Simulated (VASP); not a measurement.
The system is ZrSiS.

```
Zr Si S
1.0
     3.54400    0.00000    0.00000
     0.00000    3.54400    0.00000
     0.00000    0.00000    8.05500
Zr Si S
2 2 2
Direct
  0.00000 0.50000 0.27250
  0.50000 0.00000 0.72750
  0.00000 0.00000 0.00000
  0.50000 0.50000 0.00000
  0.00000 0.50000 0.62200
  0.50000 0.00000 0.37800
```

* Program: VASP 6.6.1
* Task: relaxation of cell and atoms
* Functional: PBE
* Dispersion: D3(BJ)
* Potentials or basis: VASP PAW PBE potentials, release 64 (Zr_sv, Si, S)
* Cutoff: 600 eV
* k mesh: 10 × 10 × 6
* Occupations: methfessel-paxton, width 0.1 eV
* Spin: no spin polarisation

At the start: pressure -2.7 GPa; volume 16.86 Å³/atom.

Problem. Where does the relaxation end?

Solution. Over 6 steps the energy falls by 4.0 meV/atom and the volume is 16.55 Å³/atom (-1.9 %); space group P4/nmm (No. 129, to 0.05 Å).

Step by step:
```
step  energy change (eV)  largest force (eV/Å)  pressure (GPa)  volume (Å³)
   1              0.0000                0.3165           -2.70       101.17
   2              0.0000                0.0935            3.36        97.07
   3             -0.0207                0.1415            0.22        99.09
   4             -0.0231                0.0406            0.07        99.21
   5             -0.0236                0.0296           -0.02        99.29
   6             -0.0238                0.0056           -0.02        99.29
```

Final structure:
```
Zr Si S
1.0
     3.51413    0.00000    0.00000
     0.00000    3.51413    0.00000
     0.00000    0.00000    8.04022
Zr Si S
2 2 2
Direct
  0.00000 0.50000 0.27019
  0.50000 0.00000 0.72981
  0.00000 0.00000 0.00000
  0.50000 0.50000 0.00000
  0.00000 0.50000 0.62056
  0.50000 0.00000 0.37944
```

Caveat: pairwise dispersion overbinds metals, which lowers pressure and volume.

Run time: the PBE+D3(BJ) cell relaxation behind this (6 atoms in its input) took 5.7 min on 2 MPI ranks of Intel Xeon Platinum 8488C (Sapphire Rapids). Command: `mpirun -np 2 vasp_std > vasp.out`. The host was shared with other jobs.
